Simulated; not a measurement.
# NaNiO2 (R-3m): equation of state

How stiff is NaNiO2 in PBE, and what volume does it want? The cell is scaled to several volumes.

Program: an electronic-structure code. These are calculated values, not measurements. Logs are shortened: lines on timing, memory, paths and dates and some standing lists are left out, and cuts for length are marked.

**1. The structure**

It takes space group R-3m (No. 166, trigonal). The conventional cell has a = 2.945 Å, b = 2.945 Å, c = 15.519 Å, α = 90.00°, β = 90.00°, γ = 120.00°. Around Ni (site symmetry -3m) lie 6 O at 1.97 Å. Na (site symmetry -3m) is surrounded by 6 O at 2.33 Å. O (site symmetry 3m) has 3 Ni at 1.97 Å as nearest neighbours.

Measurements of this composition are mostly on another form, of space group No. 12.

**2. Single point, PBE, collinear spin, ferromagnetic start, 9.13 Å³/atom (volume scaled by 0.94)**

The input, input.yaml:

```yaml
crystal:
  lattice:
    - [1.4425305863, 0.8328454223, 5.0672504232]
    - [-1.4425305863, 0.8328454223, 5.0672504232]
    - [0.0, -1.6656908446, 5.0672504232]
  atoms:
    - { symbol: Ni, position: [0.0, 0.0, 0.0], spin: 1.0 }
    - { symbol: Na, position: [0.5, 0.5, 0.5] }
    - { symbol: O, position: [0.73103433, 0.73103433, 0.73103433] }
    - { symbol: O, position: [0.26896567, 0.26896567, 0.26896567] }
hamiltonian:
  xc: pbe
  pseudopotentials: { kind: paw }
magnetization:
  spin_polarized: true
kpoints:
  mp_grid: { grid: [10, 10, 10] }
scf:
  occupations: { method: fermi_dirac, width: 0.05 }
output:
  forces: true
  stress: true
  eigenvalues: true
```

Potentials or basis: built-in PAW.

Command:

```bash
$ dft run input.yaml --threads 2 --pin off --max-ram 5120MiB --backend cpu --events-out ev --progress --plain --runs-dir out
```

Log:

```text
Warning: RAYON_NUM_THREADS=2 ignored (pool sized by the plan → 2); use --threads N
basis.fft_grid_basis auto: the FFT boxes are laid along the combinations [[1, 0, -1], [0, 1, -1], [0, 0, 1]] of the cell's own vectors, 2.885, 2.885 and 5.334 Å long. The dense box has 20×20×36 points. Along the cell's own vectors, as sized, it would have 36×36×36, 3.24 times as many. Of the 12 symmetry operations that the crystal satisfies within crystal.symmetry.tolerance (time reversal apart; of a slab, those that keep its plane) the dense box along the cell's own vectors carries 12, and the one as laid loses 8 of those. basis.fft_grid_basis: typed keeps the cell's own vectors: state it where this run's energies or levels are differenced outside the engine with another run's, or held beside a run that keeps those vectors.
Engine: dft, x86_64-unknown-linux-gnu
Pseudopotentials: kind: paw
Pseudopotential: Ni, paw, valence charge 18, recommended cutoff 420 eV (normal), Ni.paw
Pseudopotential: Na, paw, valence charge 9, recommended cutoff 420 eV (normal), Na.paw
Pseudopotential: O, paw, valence charge 6, recommended cutoff 420 eV (normal), O.paw
Functional definition: PBE
  parameter kappa = 0.804
  parameter beta = 0.06672455060314922
  exchange = pbe_x(kappa = kappa, mu = beta*pi^2/3)
  correlation = pbe_c(beta = beta)
Crystal: 4 atoms, lattice volume = 36.527 Å³
Basis set: ecut = 420 eV, 695 PW (Γ), FFT grids on a1−a3, a2−a3, a3, exchange–correlation on 40×40×72 points (8 copies of the dense FFT grid, shifted against one another)
Bands: 24, of which v1, the nominal top of the filled ones, is band 20 counted from 1 (19 counted from 0)
Symmetry: 12 space group operations
Space group: R-3m (ITA 166), of the structure as read, at distance tolerance 3.3e-5 Å
Magnetic group: BNS 166.97 (UNI 1327), of the structure as read, at distance tolerance 3.3e-5 Å
k-points: 116 of 1000
Non-local potential: Ni, projectors of the file, l = 0: 3, l = 1: 2, l = 2: 3, l = 3: 1
Non-local potential: Na, projectors of the file, l = 0: 3, l = 1: 2, l = 2: 1
Non-local potential: O, projectors of the file, l = 0: 2, l = 1: 2, l = 2: 1
PAW form: soft (Blöchl's): semilocal exchange-correlation on the pseudo side does not see the compensation charge
PAW one-centre angular grid: Ni, 590 points (default); XC on 64 Gauss nodes
PAW one-centre angular grid: Na, 110 points (default); XC on 64 Gauss nodes
PAW one-centre angular grid: O, 110 points (default); XC on 64 Gauss nodes
Initial density: superposition of atomic densities (chi_scale 0.1, normalization cell, long waves kept (reshape's long-wave potential 0.10 eV rms))
Starting moments: Σ|m| = 1 μB on 1 of 4 sites
Initial wavefunctions: pseudopotential atomic-orbital guess
Functional: x = pbe(κ = 0.804, μ = 0.2195149727645171), c = pbe(β = 0.06672455060314922)
SCF iter   1: F=—  HF=-8459.867025 eV  |F-HF|=—  |Δ(HF+E_count)|=         —  Δρ=9.14e-2 (↑6.22e-2 ↓9.14e-2)  dr2=4.89e0  dr2_m=1.33e-1  M=0.965 μB ∫|m|=0.967 μB  β_m=0.30  ethr=3.10e-3  ⟨swp⟩=5.4  Hψ=21491  notcnv=0
Mixer restart at iter 1: flushing history
preconditioner: auto → Kerker (q_TF=auto, 2.758 Å⁻¹)  [metal: Δε(μ)=0.002 eV  Ē_g=16.422 eV  σ=0.050 eV  W_gap=0.01  n_scr=16 (ndim 8)  ℏωp=33.1 eV  f_vac=0.000  D(μ)=2.48/eV (n_scr^D=28)]
spin=Collinear: Kerker preconditioning applied to the charge; magnetization (m = ρ↑ − ρ↓) channel mixes plain (no charge-response kernel on spin).
SCF iter   2: F=—  HF=-8460.161024 eV  |F-HF|=—  |Δ(HF+E_count)|=   2.94e-1  Δρ=4.81e-2 (↑3.07e-2 ↓4.81e-2)  dr2=1.26e0  dr2_m=6.21e-2  M=0.999 μB ∫|m|=1.004 μB  β_m=0.40  ethr=3.10e-3  ⟨swp⟩=3.3  Hψ=12471  notcnv=0
SCF iter   3: F=—  HF=-8460.247343 eV  |F-HF|=—  |Δ(HF+E_count)|=   8.63e-2  Δρ=2.61e-2 (↑1.80e-2 ↓2.61e-2)  dr2=5.41e-1  dr2_m=1.76e-2  M=1.000 μB ∫|m|=1.010 μB  β_m=0.51  ethr=3.10e-3  ⟨swp⟩=2.0  Hψ=8010  notcnv=0  defer=2
SCF iter   4: F=—  HF=-8460.321127 eV  |F-HF|=—  |Δ(HF+E_count)|=   7.38e-2  Δρ=6.43e-3 (↑6.43e-3 ↓6.02e-3)  dr2=7.73e-2  dr2_m=3.17e-4  M=1.000 μB ∫|m|=1.021 μB  β_m=0.71  ethr=1.39e-3  ⟨swp⟩=2.3  Hψ=9858  notcnv=0  defer=2
SCF iter   5: F=—  HF=-8460.307574 eV  |F-HF|=—  |Δ(HF+E_count)|=   1.36e-2  Δρ=2.49e-3 (↑2.32e-3 ↓2.49e-3)  dr2=1.60e-2  dr2_m=6.46e-5  M=1.000 μB ∫|m|=1.023 μB  β_m=0.86  ethr=1.98e-4  ⟨swp⟩=2.4  Hψ=8913  notcnv=0  defer=6
SCF iter   6: F=—  HF=-8460.305032 eV  |F-HF|=—  |Δ(HF+E_count)|=   2.54e-3  Δρ=1.20e-3 (↑1.20e-3 ↓1.09e-3)  dr2=3.17e-3  dr2_m=5.83e-6  M=1.000 μB ∫|m|=1.024 μB  β_m=0.84  ethr=4.11e-5  ⟨swp⟩=2.1  Hψ=8817  notcnv=0  defer=6
SCF iter   7: F=—  HF=-8460.304460 eV  |F-HF|=—  |Δ(HF+E_count)|=   5.72e-4  Δρ=7.93e-4 (↑6.29e-4 ↓7.93e-4)  dr2=5.66e-4  dr2_m=3.89e-6  M=1.000 μB ∫|m|=1.024 μB  β_m=0.92  ethr=8.14e-6  ⟨swp⟩=2.2  Hψ=8288  notcnv=0  defer=6
SCF iter   8: F=—  HF=-8460.304477 eV  |F-HF|=—  |Δ(HF+E_count)|=         —  Δρ=2.76e-4 (↑1.91e-4 ↓2.76e-4)  dr2=7.32e-5  dr2_m=9.26e-7  M=1.000 μB ∫|m|=1.023 μB  β_m=0.92  ethr=1.45e-6  ⟨swp⟩=2.2  Hψ=7955  notcnv=0  defer=6
Mixer restart at iter 8: flushing history
SCF iter   9: F=—  HF=-8460.304511 eV  |F-HF|=—  |Δ(HF+E_count)|=   3.41e-5  Δρ=3.98e-4 (↑3.65e-4 ↓3.98e-4)  dr2=1.55e-4  dr2_m=2.24e-7  M=1.000 μB ∫|m|=1.023 μB  β_m=0.92  ethr=1.88e-7  ⟨swp⟩=2.0  Hψ=10185  notcnv=0  defer=6
SCF iter  10: F=—  HF=-8460.304487 eV  |F-HF|=—  |Δ(HF+E_count)|=   2.42e-5  Δρ=6.15e-5 (↑6.15e-5 ↓6.13e-5)  dr2=1.74e-5  dr2_m=2.00e-9  M=1.000 μB ∫|m|=1.023 μB  β_m=0.96  ethr=1.88e-7  ⟨swp⟩=2.0  Hψ=9872  notcnv=0  defer=6
SCF iter  11: F=—  HF=-8460.304490 eV  |F-HF|=—  |Δ(HF+E_count)|=   2.76e-6  Δρ=4.50e-5 (↑4.50e-5 ↓4.48e-5)  dr2=5.83e-6  dr2_m=5.21e-10  M=1.000 μB ∫|m|=1.023 μB  β_m=0.89  ethr=4.45e-8  ⟨swp⟩=2.0  Hψ=7783  notcnv=0  defer=6
SCF iter  12: F=—  HF=-8460.304488 eV  |F-HF|=—  |Δ(HF+E_count)|=   1.51e-6  Δρ=4.93e-5 (↑3.46e-5 ↓4.93e-5)  dr2=1.76e-6  dr2_m=2.78e-8  M=1.000 μB ∫|m|=1.023 μB  β_m=0.94  ethr=1.49e-8  ⟨swp⟩=2.0  Hψ=7779  notcnv=0  defer=6
SCF iter  13: F=—  HF=-8460.304488 eV  |F-HF|=—  |Δ(HF+E_count)|=   5.09e-8  Δρ=2.24e-5 (↑1.84e-5 ↓2.24e-5)  dr2=4.04e-7  dr2_m=2.49e-9  M=1.000 μB ∫|m|=1.023 μB  β_m=0.92  ethr=4.52e-9  ⟨swp⟩=2.2  Hψ=9040  notcnv=0  defer=6
SCF iter  14: F=—  HF=-8460.304488 eV  |F-HF|=—  |Δ(HF+E_count)|=   1.20e-7  Δρ=6.09e-6 (↑4.36e-6 ↓6.09e-6)  dr2=3.61e-8  dr2_m=3.66e-10  M=1.000 μB ∫|m|=1.023 μB  β_m=0.96  ethr=1.04e-9  ⟨swp⟩=2.0  Hψ=9736  notcnv=0  defer=6
SCF iter  15: F=-8460.304488 eV  HF=-8460.304488 eV  |F-HF|=2.52e-8  |Δ(HF+E_count)|=   6.10e-9  Δρ=5.98e-6 (↑4.33e-6 ↓5.98e-6)  dr2=3.02e-8  dr2_m=2.85e-10  M=1.000 μB ∫|m|=1.023 μB  ethr=9.24e-11  ⟨swp⟩=2.1  Hψ=16606  notcnv=0
SCF 1 converged in 15 iterations: F = -8460.304488 eV  dr2 = 3.02e-8
SCF converged after 15 iterations
Magnetization: 1.0000 μB (20.0000 up, 19.0000 down)
Absolute magnetization: 1.0230 μB (∫|ρ↑−ρ↓|, with the PAW one-centre terms)
Spin contamination: 0.0163 ħ² per cell (⟨S²⟩ above its minimum at these occupations)
Per-site moments (μB) at R_I (Å): [(0.7555285810467947, 0.7968823791038214), (0.007352815449234036, 0.9400056532000617), (0.09307125870299637, 0.7968823791038214), (0.0930712587029965, 0.7968823791038216)]
Free energy (F): -8460.304488 eV
Harris-Foulkes:  -8460.304488 eV  (|F-HF|=2.52e-8)
Internal energy: -8460.284127 eV  (E = F + TS)
E sigma→0 (E₀):  -8460.294307 eV
Entropy (-TS):   -0.020361 eV (-5.090 meV/atom)
Fermi energy:    11.438358 eV
--- Per-component energies (eV) ---
  E_band       = -538.122644
  E_kinetic    = 752.910868
  E_local      = -6095.290136  (includes V_loc(G=0)·N_el)
  E_nonlocal   = 845.698351
  E_hartree    = 2466.951724
  E_xc         = -272.679309
  E_vxc        = -349.641088  (∫ρ·V_xc dr)
  E_paw        = -2203.815959  (= ΣΔE_a)
  E_vpaw       = -625.719735  (= ΣTr[D̂ρ^β])
  E_aug_tail   = 0.005114  (compensation charges beyond the density's cutoff)
  E_ewald      = -3954.064780
  E_smearing   = -0.020361  (= −TS)
  E_closure    = 0.000000  (closes the sum)
  Σ components = -8460.304488   (vs F -8460.304488, Δ=0.00e0)
--- Forces (eV/Å), atoms counted from 1 ---
  atom   1  Ni     0.00000000     0.00000000     0.00000000
  atom   2  Na     0.00000000    -0.00000000     0.00000000
  atom   3  O     -0.00000000    -0.00000000     0.50862373
  atom   4  O      0.00000000     0.00000000    -0.50862373
  max |Σ_I F_I| component: 2.22e-16 eV/Å
--- Stress (GPa, compression-positive) ---
       19.164843      -0.000000      -0.000000
       -0.000000      19.164843      -0.000000
       -0.000000      -0.000000      15.463136
  P = ⅓ Tr σ = 17.9309 GPa (179.309 kbar)
--- Band table (eV; the first three rows and the last of 232) ---
  k-point 0 ↑: bands = ["-93.3733", "-53.7812", "-53.7812", "-53.6327", "-39.7586", "-11.8176", "-11.5587", "-11.5587", "-8.8750", "-6.8424", "4.2952", "5.3526", "5.3526", "8.7281", "8.7281", "8.8380", "9.0012", "9.0012", "9.7883", "12.0209", "12.0209", "15.2535", "19.1456", "21.3982"]
  k-point 1 ↑: bands = ["-93.3730", "-53.7844", "-53.7820", "-53.6322", "-39.7549", "-11.8012", "-11.6013", "-11.5656", "-8.7470", "-6.8546", "4.4532", "5.2605", "5.4109", "7.9962", "8.2835", "8.8795", "9.1627", "9.3819", "9.8812", "11.7201", "11.9497", "15.7263", "19.5701", "21.5588"]
  k-point 2 ↑: bands = ["-93.3723", "-53.7929", "-53.7840", "-53.6310", "-39.7453", "-11.7582", "-11.7055", "-11.5836", "-8.4055", "-6.8845", "4.8296", "5.1228", "5.5598", "6.7661", "7.8017", "8.8384", "9.2371", "9.6464", "9.9500", "11.1497", "11.8285", "16.8354", "20.3945", "22.0072"]
  k-point 115 ↓: bands = ["-92.3467", "-52.7418", "-52.7418", "-52.7205", "-39.7503", "-11.8606", "-11.5503", "-11.5503", "-8.3730", "-7.0281", "5.2602", "5.9914", "5.9914", "7.7615", "9.0542", "9.0542", "9.2667", "9.2667", "10.3997", "12.9882", "12.9882", "17.3174", "18.2145", "20.7539"]
```

Wall time 4.7 s (2 threads of INTEL XEON PLATINUM 8581C at 2.30GHz (Emerald Rapids), shared host); peak memory 0.51 GiB.

Results:

```
Free energy            : -8460.3045 eV
Pressure               : 17.9 GPa
Largest force          : 0.509 eV/Å
Band gap on the k mesh : none (metal or under the smearing width)
Net moment             : 1.00 μB per cell
Absolute moment        : 1.02 μB per cell
Site moments           : Ni +0.76; Na +0.01; O +0.09 μB
```

Caveat: the pressure holds a Pulay correction of +0.7 GPa for the finite cutoff; a cell with one magnetic atom can't hold antiferromagnetic order, which such compounds often take; semilocal functionals often make such compounds metallic where correlation or magnetic order opens a gap, which also shifts bond lengths.

**3. Single point, PBE, collinear spin, ferromagnetic start, 9.33 Å³/atom (volume scaled by 0.96)**

input.yaml, as its differences from that of step 2:

```diff
@@ -2,5 +2,5 @@
   lattice:
-    - [1.4425305863, 0.8328454223, 5.0672504232]
-    - [-1.4425305863, 0.8328454223, 5.0672504232]
-    - [0.0, -1.6656908446, 5.0672504232]
+    - [1.4526895871, 0.8387107241, 5.1029364611]
+    - [-1.4526895871, 0.8387107241, 5.1029364611]
+    - [0.0, -1.6774214483, 5.1029364611]
   atoms:
```

Potentials or basis: built-in PAW.

Command:

```bash
$ dft run input.yaml --threads 2 --pin off --max-ram 5120MiB --backend cpu --events-out ev --progress --plain --runs-dir out
```

Wall time 4.2 s (2 threads of INTEL XEON PLATINUM 8581C at 2.30GHz (Emerald Rapids), shared host); peak memory 0.51 GiB.

The run converged. Its results:

```
Free energy            : -8460.3803 eV
Pressure               : 13.4 GPa
Largest force          : 0.332 eV/Å
Band gap on the k mesh : none (metal or under the smearing width)
Net moment             : 1.00 μB per cell
Absolute moment        : 1.02 μB per cell
Site moments           : Ni +0.76; Na +0.01; O +0.09 μB
```

Caveat: the pressure holds a Pulay correction of +0.7 GPa for the finite cutoff; a cell with one magnetic atom can't hold antiferromagnetic order, which such compounds often take; semilocal functionals often make such compounds metallic where correlation or magnetic order opens a gap, which also shifts bond lengths.

**4. Single point, PBE, collinear spin, ferromagnetic start, 9.52 Å³/atom (volume scaled by 0.98)**

input.yaml, as its differences from that of step 3:

```diff
@@ -2,5 +2,5 @@
   lattice:
-    - [1.4526895871, 0.8387107241, 5.1029364611]
-    - [-1.4526895871, 0.8387107241, 5.1029364611]
-    - [0.0, -1.6774214483, 5.1029364611]
+    - [1.4627084526, 0.8444951188, 5.1381302384]
+    - [-1.4627084526, 0.8444951188, 5.1381302384]
+    - [0.0, -1.6889902376, 5.1381302384]
   atoms:
@@ -23 +23,5 @@
   eigenvalues: true
+  write_density: true
+  write_potential: true
+  elf: true
+  volumetric_format: npy
```

Command:

```bash
$ dft run input.yaml --threads 2 --pin off --max-ram 5120MiB --backend cpu --events-out ev --progress --plain --runs-dir out
```

It took 5.6 s on 2 threads of INTEL XEON PLATINUM 8581C at 2.30GHz (Emerald Rapids), shared host; peak memory 0.52 GiB.

It converged, with:

| Property | Result |
| --- | --- |
| Free energy | -8460.4355 eV |
| Pressure | 9.4 GPa |
| Largest force | 0.171 eV/Å |
| Band gap on the k mesh | none (metal or under the smearing width) |
| Net moment | 1.00 μB per cell |
| Absolute moment | 1.02 μB per cell |
| Site moments | Ni +0.76; Na +0.01; O +0.09 μB |

Caveat: the pressure holds a Pulay correction of +0.7 GPa for the finite cutoff; a cell with one magnetic atom can't hold antiferromagnetic order, which such compounds often take; semilocal functionals often make such compounds metallic where correlation or magnetic order opens a gap, which also shifts bond lengths.

**5. Single point, PBE, collinear spin, ferromagnetic start, 9.71 Å³/atom**

input.yaml, as its differences from that of step 4:

```diff
@@ -2,5 +2,5 @@
   lattice:
-    - [1.4627084526, 0.8444951188, 5.1381302384]
-    - [-1.4627084526, 0.8444951188, 5.1381302384]
-    - [0.0, -1.6889902376, 5.1381302384]
+    - [1.4725919176, 0.85020134, 5.1728483878]
+    - [-1.4725919176, 0.85020134, 5.1728483878]
+    - [0.0, -1.70040268, 5.1728483878]
   atoms:
@@ -23,5 +23 @@
   eigenvalues: true
-  write_density: true
-  write_potential: true
-  elf: true
-  volumetric_format: npy
```

Command:

```bash
$ dft run input.yaml --threads 2 --pin off --max-ram 5120MiB --backend cpu --events-out ev --progress --plain --runs-dir out
```

It took 4.4 s on 2 threads of INTEL XEON PLATINUM 8581C at 2.30GHz (Emerald Rapids), shared host; peak memory 0.51 GiB.

It converged, with:

- Free energy: -8460.4722 eV
- Pressure: 5.8 GPa
- Largest force: 0.024 eV/Å
- Band gap on the k mesh: none (metal or under the smearing width)
- Net moment: 1.00 μB per cell
- Absolute moment: 1.03 μB per cell
- Site moments: Ni +0.77; Na +0.01; O +0.09 μB

Caveat: the pressure holds a Pulay correction of +0.7 GPa for the finite cutoff; a cell with one magnetic atom can't hold antiferromagnetic order, which such compounds often take; semilocal functionals often make such compounds metallic where correlation or magnetic order opens a gap, which also shifts bond lengths.

**6. Single point, PBE, collinear spin, ferromagnetic start, 9.91 Å³/atom (volume scaled by 1.02)**

input.yaml, as its differences from that of step 5:

```diff
@@ -2,5 +2,5 @@
   lattice:
-    - [1.4725919176, 0.85020134, 5.1728483878]
-    - [-1.4725919176, 0.85020134, 5.1728483878]
-    - [0.0, -1.70040268, 5.1728483878]
+    - [1.4823444662, 0.8558319765, 5.2071066603]
+    - [-1.4823444662, 0.8558319765, 5.2071066603]
+    - [0.0, -1.7116639531, 5.2071066603]
   atoms:
```

Potentials or basis: built-in PAW.

Command:

```bash
$ dft run input.yaml --threads 2 --pin off --max-ram 5120MiB --backend cpu --events-out ev --progress --plain --runs-dir out
```

Wall time 4.3 s (2 threads of INTEL XEON PLATINUM 8581C at 2.30GHz (Emerald Rapids), shared host); peak memory 0.52 GiB.

The run converged. Its results:

| Property | Result |
| --- | --- |
| Free energy | -8460.4922 eV |
| Pressure | 2.5 GPa |
| Largest force | 0.110 eV/Å |
| Band gap on the k mesh | none (metal or under the smearing width) |
| Net moment | 1.00 μB per cell |
| Absolute moment | 1.03 μB per cell |
| Site moments | Ni +0.77; Na +0.01; O +0.09 μB |

Caveat: the pressure holds a Pulay correction of +0.6 GPa for the finite cutoff; a cell with one magnetic atom can't hold antiferromagnetic order, which such compounds often take; semilocal functionals often make such compounds metallic where correlation or magnetic order opens a gap, which also shifts bond lengths.

**7. Single point, PBE, collinear spin, ferromagnetic start, 10.10 Å³/atom (volume scaled by 1.04)**

input.yaml, as its differences from that of step 6:

```diff
@@ -2,5 +2,5 @@
   lattice:
-    - [1.4823444662, 0.8558319765, 5.2071066603]
-    - [-1.4823444662, 0.8558319765, 5.2071066603]
-    - [0.0, -1.7116639531, 5.2071066603]
+    - [1.4919703493, 0.8613894828, 5.2409199886]
+    - [-1.4919703493, 0.8613894828, 5.2409199886]
+    - [0.0, -1.7227789655, 5.2409199886]
   atoms:
```

Command:

```bash
$ dft run input.yaml --threads 2 --pin off --max-ram 5120MiB --backend cpu --events-out ev --progress --plain --runs-dir out
```

It took 4.4 s on 2 threads of INTEL XEON PLATINUM 8581C at 2.30GHz (Emerald Rapids), shared host; peak memory 0.52 GiB.

The run converged. Its results:

* Free energy: -8460.4972 eV
* Pressure: -0.4 GPa
* Largest force: 0.232 eV/Å
* Band gap on the k mesh: none (metal or under the smearing width)
* Net moment: 1.00 μB per cell
* Absolute moment: 1.03 μB per cell
* Site moments: Ni +0.78; Na +0.01; O +0.08 μB

Caveat: the pressure holds a Pulay correction of +0.6 GPa for the finite cutoff; a cell with one magnetic atom can't hold antiferromagnetic order, which such compounds often take; semilocal functionals often make such compounds metallic where correlation or magnetic order opens a gap, which also shifts bond lengths.

**8. Single point, PBE, collinear spin, ferromagnetic start, 10.30 Å³/atom (volume scaled by 1.06)**

input.yaml, as its differences from that of step 7:

```diff
@@ -2,5 +2,5 @@
   lattice:
-    - [1.4919703493, 0.8613894828, 5.2409199886]
-    - [-1.4919703493, 0.8613894828, 5.2409199886]
-    - [0.0, -1.7227789655, 5.2409199886]
+    - [1.5014736014, 0.8668761879, 5.2743025446]
+    - [-1.5014736014, 0.8668761879, 5.2743025446]
+    - [0.0, -1.7337523758, 5.2743025446]
   atoms:
```

Command:

```bash
$ dft run input.yaml --threads 2 --pin off --max-ram 5120MiB --backend cpu --events-out ev --progress --plain --runs-dir out
```

Wall time 4.8 s (2 threads of INTEL XEON PLATINUM 8581C at 2.30GHz (Emerald Rapids), shared host); peak memory 0.53 GiB.

The run converged. Its results:

| Item | Value |
| --- | --- |
| Free energy | -8460.4890 eV |
| Pressure | -3.0 GPa |
| Largest force | 0.344 eV/Å |
| Band gap on the k mesh | none (metal or under the smearing width) |
| Net moment | 1.00 μB per cell |
| Absolute moment | 1.03 μB per cell |
| Site moments | Ni +0.78; Na +0.01; O +0.08 μB |

Caveat: the pressure holds a Pulay correction of +0.6 GPa for the finite cutoff; a cell with one magnetic atom can't hold antiferromagnetic order, which such compounds often take; semilocal functionals often make such compounds metallic where correlation or magnetic order opens a gap, which also shifts bond lengths.

**9. Equation of state, PBE, collinear spin, ferromagnetic start**

Potentials or basis: built-in PAW.

No new run: the results of the series are fitted here.

What came out:

- Equilibrium volume: 10.08 Å³/atom
- Bulk modulus at fixed shape and positions: 145 GPa
- Pressure derivative of the bulk modulus: 4.6

Energy against volume, from the lowest point:
```tsv
volume (Å³/atom)	energy (meV/atom)
9.132	48.19
9.326	29.23
9.520	15.43
9.715	6.26
9.909	1.26
10.103	0.00
10.297	2.07
```

Caveat: the cell was scaled at fixed shape and fractional positions, which overstates the stiffness of a crystal with free parameters, most of all of layers and chains.
